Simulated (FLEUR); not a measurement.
# ZrTiN2 (R-3m) in FLEUR: a series of runs

One crystal, ZrTiN2, is run at these levels: PBEsol+U; tasks: single point.

Everything below comes from runs of FLEUR MaX-R8.1 (later development tree). Logs are shortened: lines on timing, memory, paths and dates and some standing lists are left out, and cuts for length are marked.

## Step 1: Starting point

Symmetry: R-3m, No. 166, trigonal system. The conventional cell has a = 3.148 Å, b = 3.148 Å, c = 15.354 Å, α = 90.00°, β = 90.00°, γ = 120.00°. Zr (site symmetry -3m) has 6 N at 2.28 Å as nearest neighbours. Around Ti (site symmetry -3m) lie 6 N at 2.17 Å. N (site symmetry 3m) has 3 Ti at 2.17 Å and 3 Zr at 2.28 Å as nearest neighbours.

The cell comes from a database or a generator and needn't be the stable form of this composition.

## Step 2: Single point, PBEsol+U

The input, inp.xml:

```xml
<?xml version="1.0" encoding="UTF-8" standalone="no"?>
<fleurInput fleurInputVersion="0.39">
   <comment>
      ZrTiN2                                                                                              
   </comment>
   <calculationSetup>
      <cutoffs Kmax="4.6" Gmax="14.3" GmaxXC="14.3" numbands="0"/>
      <scfLoop itmax="100" minDistance="0.0002" maxIterBroyd="50" imix="Anderson" alpha="0.05" precondParam="0.0" spinf="2.0" sdNocoIR="T"/>
      <coreElectrons ctail="T" frcor="F" kcrel="0" coretail_lmax="0"/>
      <xcFunctional name="PBEs" relativisticCorrections="F"/>
      <magnetism jspins="1"/>
      <soc l_soc="F" theta="0.0" phi="0.0" spav="F"/>
      <expertModes spex="0" secvar="F"/>
      <geometryOptimization l_f="F" forcealpha="1.0" forcemix="BFGS" epsdisp="0.00001" epsforce="0.00001"/>
      <ldaU l_linMix="F" mixParam="0.05" spinf="1.0"/>
   </calculationSetup>
   <cell>
      <bzIntegration valenceElectrons="34.0" mode="hist" fermiSmearingEnergy="0.00183747">
         <kPointListSelection listName="default-1"/>
         <!-- k-points included here -->
         <xi:include xmlns:xi="http://www.w3.org/2001/XInclude" href="kpts.xml"> </xi:include>
      </bzIntegration>
      <!-- symmetry operations included here -->
      <xi:include xmlns:xi="http://www.w3.org/2001/XInclude" href="sym.xml"> </xi:include>
      <bulkLattice scale="1.0">
         <bravaisMatrix>
            <row-1>    2.9742628587364472     1.7171914620755950     9.6719051740653637</row-1>
            <row-2>   -2.9742628587364472     1.7171914620755950     9.6719051740653637</row-2>
            <row-3>    0.0000000000000000    -3.4343829243401625     9.6719051740653637</row-3>
         </bravaisMatrix>
      </bulkLattice>
   </cell>
   <atomSpecies>
[... 30 lines left out ...]
         <lo type="SCLO" l="3" n="4" eDeriv="2"/>
      </species>
      <species name="Nitrogen (N)" element="N" atomicNumber="7">
         <mtSphere radius="1.63" gridPoints="543" logIncrement="0.019"/>
         <atomicCutoffs lmax="8" lnonsphr="8"/>
         <electronConfig flipSpins="F">
            <coreConfig>(1s1/2)</coreConfig>
            <valenceConfig>(2s1/2) (2p1/2) (2p3/2)</valenceConfig>
            <stateOccupation state="(2p1/2)" spinUp="0.500000" spinDown="0.500000"/>
            <stateOccupation state="(2p3/2)" spinUp="1.000000" spinDown="1.000000"/>
         </electronConfig>
         <energyParameters s="2" p="2" d="3" f="4"/>
         <lo type="SCLO" l="0" n="2" eDeriv="2"/>
         <lo type="SCLO" l="1" n="2" eDeriv="2"/>
         <lo type="SCLO" l="2" n="3" eDeriv="2"/>
      </species>
   </atomSpecies>
   <atomGroups>
      <atomGroup species="Zirconium (Zr)">
         <relPos label="                   1">1.000/2.000 1.000/2.000 1.000/2.000</relPos>
         <force calculate="T" relaxXYZ="TTT"/>
      </atomGroup>
      <atomGroup species="Titanium (Ti)">
         <relPos label="                   2">.0000000000 .0000000000 .0000000000</relPos>
         <force calculate="T" relaxXYZ="TTT"/>
      </atomGroup>
      <atomGroup species="Nitrogen (N)">
         <relPos label="                   3">.2563260000 .2563260000 .2563260000</relPos>
         <relPos label="                   4">-.2563260000 -.2563260000 -.2563260000</relPos>
         <force calculate="T" relaxXYZ="TTT"/>
      </atomGroup>
   </atomGroups>
   <output dos="F" band="F" slice="F">
      <checks vchk="F" cdinf="F"/>
      <bandDOS minEnergy="-.5*Htr" maxEnergy="0.5*Htr" sigma="0.015" storeEVData="T"/>
      <vacuumDOS vacdos="F" integ="F" star="F" nstars="0" locx1="0.0" locy1="0.0" locx2="0.0" locy2="0.0" nstm="0" tworkf="0.0"/>
      <unfoldingBand unfoldBand="F" supercellX="1" supercellY="1" supercellZ="1"/>
      <plotting iplot="0" polar="F">
         <plot TwoD="T" vec1="  1.0  0.0  0.0" vec2="  0.0  1.0  0.0" vec3="  0.0  0.0  1.0" zero="  0.0  0.0  0.0" file="plot"/>
      </plotting>
      <chargeDensitySlicing numkpt="0" minEigenval="0.0" maxEigenval="0.0" nnne="0" pallst="F"/>
      <specialOutput eonly="F"/>
      <moessbauerParams electricFieldGradient="T" isomerShift="T" coreHyperfine="T" valenceHyperfine="T"/>
      <magneticCircularDichroism mcd="F" energyLo="-10.0" energyUp="0.0"/>
   </output>
  <!-- We include the file relax.xml here to enable relaxations (see documentation) -->
  <xi:include xmlns:xi="http://www.w3.org/2001/XInclude" href="relax.xml"> <xi:fallback/> </xi:include>
</fleurInput>
```

The input, crystal.txt:

```
ZrTiN2
&input cartesian=F /
1.5739121241  0.9086985885  5.1181518042
-1.5739121241  0.9086985885  5.1181518042
0.0000000000  -1.8173971771  5.1181518042
1.8897261246
1.0 1.0 1.0

4
40 0.5000000000  0.5000000000  0.5000000000
22 0.0000000000  0.0000000000  0.0000000000
7 0.2563260000  0.2563260000  0.2563260000
7 0.7436740000  0.7436740000  0.7436740000

&kpt div1=8 div2=8 div3=8 gamma=T /
```

Potentials or basis: all-electron, FLAPW.

Command:

```
> inpgen -f crystal.txt -profile fastHighL
> # inp.xml edited to the form shown
> fleur_MPI
```

Standard output:

```text
Welcome to FLEUR        (www.flapw.de)
      MaX-Release 8.1          (www.max-centre.eu)

 ========== k-point set info ==========
 Selected k-point list: default-1
 k-point list type: mesh
 8 x 8 x 8
 Number of k points: 65

 ------------Calculation Setup---------------------------
 Number of MPI-tasks      :            1
 Number of PE/node        :            1
 Number of OMP-threads    :            1
 Most efficient MPI parallelization for:
           1           5          13          65
 Additional eigenvalue parallelization possible
 Number of basis functions:          644
 Approximate size of matrices (H+S) per k-point:         0.006 GB
 --------------------------------------------------------
 no density matrix found ... skipping LDA+U
 Reset of history
 Iteration:     1   Distance:      26.20942321 me/bohr^3
 Iteration:     2   Distance:      21.23441203 me/bohr^3
 Iteration:     3   Distance:      17.21962886 me/bohr^3
 Iteration:     4   Distance:       9.02291661 me/bohr^3
 Iteration:     5   Distance:      11.90399500 me/bohr^3
 Iteration:     6   Distance:       4.54126694 me/bohr^3
 Iteration:     7   Distance:       1.38375068 me/bohr^3
 Iteration:     8   Distance:       1.06299189 me/bohr^3
 Iteration:     9   Distance:       0.19266131 me/bohr^3
 Iteration:    10   Distance:       0.18390571 me/bohr^3
 Iteration:    11   Distance:       0.10023516 me/bohr^3
 Iteration:    12   Distance:       0.04032115 me/bohr^3
 Iteration:    13   Distance:       0.00903734 me/bohr^3
 Iteration:    14   Distance:       0.00539724 me/bohr^3
 Iteration:    15   Distance:       0.00199329 me/bohr^3
 Iteration:    16   Distance:       0.00031599 me/bohr^3
 Iteration:    17   Distance:       0.00044214 me/bohr^3
 Iteration:    18   Distance:       0.00003346 me/bohr^3

 ********************************************************************
 Run finished successfully
 Stop message:
   all done
 ********************************************************************
```

Wall time 2.8 min (1 thread of Arm Neoverse V2, shared host); peak memory 0.1 GiB.

What came out:

| Property | Result |
| --- | --- |
| Free energy | -124068.9501 eV |
| Band gap on the k mesh | none (metal or under the smearing width) |
| Valence electrons inside the program's atomic spheres | Zr 9.40; Ti 9.82; N 4.04 (radii Zr 2.32, Ti 2.13, N 1.63 bohr) |

Levels at points of the mesh, in eV from the Fermi level:
```csv
k point,band 15,band 16,band 17,band 18,band 19,band 20
"(0.00, 0.00, 0.00)",-2.26,-2.18,-0.50,-0.50,-0.48,0.97
"(0.00, 0.00, 0.50)",-4.46,-4.30,-0.44,-0.34,1.63,1.83
"(0.00, 0.50, 0.50)",-3.22,-3.15,-3.04,1.53,1.74,2.33
"(0.50, 0.50, 0.50)",-4.19,-4.19,0.35,0.35,0.53,0.77
```

Eigenvalues of the final occupation matrices:
| site | spin | trace | eigenvalues |
| --- | --- | --- | --- |
| atom type 2 | 1 | 1.65 | 0.32 0.32 0.34 0.34 0.34 |

Core levels (eV from the Fermi level):
| atom | levels |
| --- | --- |
| 1 Zr | 1s1/2 -17800.1, 2s1/2 -2461.4, 2p1/2 -2253.2, 2p3/2 -2167.4, 3s1/2 -398.6, 3p1/2 -321.1, 3p3/2 -307.4, 3d3/2 -170.7, 3d5/2 -168.2 |
| 2 Ti | 1s1/2 -4857.3, 2s1/2 -531.6, 2p1/2 -443.1, 2p3/2 -437.3 |
| 3 N | 1s1/2 -375.7 |
| 4 N | 1s1/2 -375.7 |

Caveat: U without spin polarisation on a metal has little footing.

## Step 3: Single point, PBEsol+U

Changes to inp.xml since step 2:

```diff
@@ -59,3 +59,3 @@
          <energyParameters s="4" p="4" d="3" f="4"/>
-         <ldaU l="2" U="0.0" J="0.0" l_amf="F"/>
+         <ldaU l="2" U="2" J="0.0" l_amf="F"/>
          <lo type="SCLO" l="0" n="3" eDeriv="0"/>
```

crystal.txt is that of step 2.

Potentials or basis: all-electron, FLAPW.

Command:

```
> inpgen -f crystal.txt -profile fastHighL
> # inp.xml edited to the form shown
> fleur_MPI
```

Wall time 3.1 min (1 thread of Arm Neoverse V2, shared host); peak memory 0.1 GiB.

It converged, with:

| Property | Result |
| --- | --- |
| Free energy | -124067.5934 eV |
| Band gap on the k mesh | none (metal or under the smearing width) |
| Valence electrons inside the program's atomic spheres | Zr 9.40; Ti 9.77; N 4.05 (radii Zr 2.32, Ti 2.13, N 1.63 bohr) |

Levels at points of the mesh, in eV from the Fermi level:
| k point | band 13 | band 14 | band 15 | band 16 | band 17 | band 18 | band 19 | band 20 | band 21 | band 22 |
| --- | --- | --- | --- | --- | --- | --- | --- | --- | --- | --- |
| (0.00, 0.00, 0.00) | -5.47 | -2.34 | -2.34 | -2.25 | -0.48 | -0.48 | -0.47 | 1.01 | 1.01 | 2.38 |
| (0.00, 0.00, 0.50) | -5.57 | -4.68 | -4.49 | -4.34 | -0.50 | -0.32 | 1.71 | 1.88 | 3.65 | 3.96 |
| (0.00, 0.50, 0.50) | -5.42 | -5.16 | -3.25 | -3.24 | -3.12 | 1.61 | 1.80 | 2.37 | 2.37 | 3.72 |
| (0.50, 0.50, 0.50) | -4.49 | -4.49 | -4.24 | -4.24 | 0.40 | 0.40 | 0.54 | 0.70 | 1.29 | 1.29 |

Eigenvalues of the final occupation matrices:
```csv
site,spin,trace,eigenvalues
atom type 2,1,1.59,0.30 0.30 0.33 0.33 0.33
```

Core levels (eV from the Fermi level):
```csv
atom,levels
1 Zr,"1s1/2 -17800.1, 2s1/2 -2461.4, 2p1/2 -2253.2, 2p3/2 -2167.4, 3s1/2 -398.6, 3p1/2 -321.1, 3p3/2 -307.4, 3d3/2 -170.7, 3d5/2 -168.2"
2 Ti,"1s1/2 -4857.9, 2s1/2 -532.3, 2p1/2 -443.8, 2p3/2 -438.1"
3 N,1s1/2 -375.8
4 N,1s1/2 -375.8
```

Caveat: U without spin polarisation on a metal has little footing.
